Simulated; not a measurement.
# InRh: a hydrostatic pressure series

One table from this session's results is given with a row withheld; the runs are named, their logs left out.

Computed with an electronic-structure code (DFT PBEsol, scalar-relativistic, plane waves, PAW, unless a step's input says otherwise).

1 further run of the same task is left out (set aside as unsound or not needed).

## The starting structure

Symmetry: Pm-3m, No. 221, cubic system. The conventional cell has a = 3.189 Å, b = 3.189 Å, c = 3.189 Å, α = 90.00°, β = 90.00°, γ = 90.00°. In (site symmetry m-3m) is surrounded by 8 Rh at 2.76 Å. Around Rh (site symmetry m-3m) lie 8 In at 2.76 Å.

As a file:

```xyz
2
Lattice="3.1892 0.0000 0.0000 0.0000 3.1892 0.0000 0.0000 0.0000 3.1892" Properties=species:S:1:pos:R:3 pbc="T T T"
In    1.5946    1.5946    1.5946
Rh    0.0000    0.0000    0.0000
```

It is the result of an earlier relaxation at this level (volume 16.22 Å³/atom; gap on the mesh: none (metal)).

The first run:

Input file input.yaml:

```yaml
crystal:
  lattice:
    - [3.2191948552, 0.0, 0.0]
    - [0.0, 3.2191948552, 0.0]
    - [0.0, 0.0, 3.2191948552]
  atoms:
    - { symbol: In, position: [0.5, 0.5, 0.5] }
    - { symbol: Rh, position: [0.0, 0.0, 0.0] }
basis:
  ecutwfc: 420
kpoints:
  mp_grid: { grid: [14, 14, 14] }
hamiltonian:
  xc: pbesol
scf:
  occupations: { method: gaussian, width: 0.1 }
output:
  forces: true
  stress: true
  eigenvalues: true
  write_density: true
  write_potential: true
  elf: true
  volumetric_format: npy
relax:
  adjacent_minimum: "off"
  f_tol: 0.008
  max_steps: 50
  cell: { stress_tol: 0.08, p_target: -3.0 }
```

Launch:

```sh
> dft run input.yaml --threads 1 --pin off --max-ram 2560MiB --backend cpu --events-out ev --progress --plain --runs-dir out
```

Steps of the session up to this table: -3 GPa; Target pressure 3 GPa; Target pressure 8 GPa; Relaxing at 15 GPa; Relaxing at 30 GPa; Relaxing at 60 GPa.

One of the session's tables, all rows but one given; the rest of the session is left out.

It belongs to the step «Volume, cell and gap against pressure». Lengths are those of the vectors of the cell that was run:

| P (GPa) | V (Å³/atom) | a (Å) | b (Å) | c (Å) | ΔH (eV/atom) |
| --- | --- | --- | --- | --- | --- |
| -3 | 16.52 | 3.209 | 3.209 | 3.209 | -0.306 |
| 0 | 16.22 | 3.189 | 3.189 | 3.189 | 0.000 |
| 3 | ? | ? | ? | ? | ? |
| 8 | 15.56 | 3.145 | 3.145 | 3.145 | 0.793 |
| 15 | 15.09 | 3.114 | 3.114 | 3.114 | 1.462 |
| 30 | 14.31 | 3.059 | 3.059 | 3.059 | 2.836 |
| 60 | 13.21 | 2.978 | 2.978 | 2.978 | 5.405 |

Estimate the missing values for P (GPa) = 3.

Worked estimate for «V (Å³/atom)». A straight line through the neighbours (0, 16.22) and (8, 15.56) gives 16.22 + (15.56 − 16.22) × (3 − 0) / (8 − 0) = 15.97; a parabola fitted to 4 rows on both sides gives 15.96.

As computed: V (Å³/atom): 15.96; a (Å): 3.172; b (Å): 3.172; c (Å): 3.172; ΔH (eV/atom): 0.301. In «V (Å³/atom)» the line misses by +0.01 and the parabola by 0.00.

ΔH is E + PV over the energy at zero pressure; a, b and c are the vectors of the computed cell. 

Time and hardware: 7 timed runs behind this (inputs of 2 atoms) took 6.2 to 19 s of wall time each (median 14 s), on one thread of Arm Neoverse V1 or Arm Neoverse V2. Among them: PBEsol cell relaxation, 19 s. The hosts were shared, and the program was a development build.
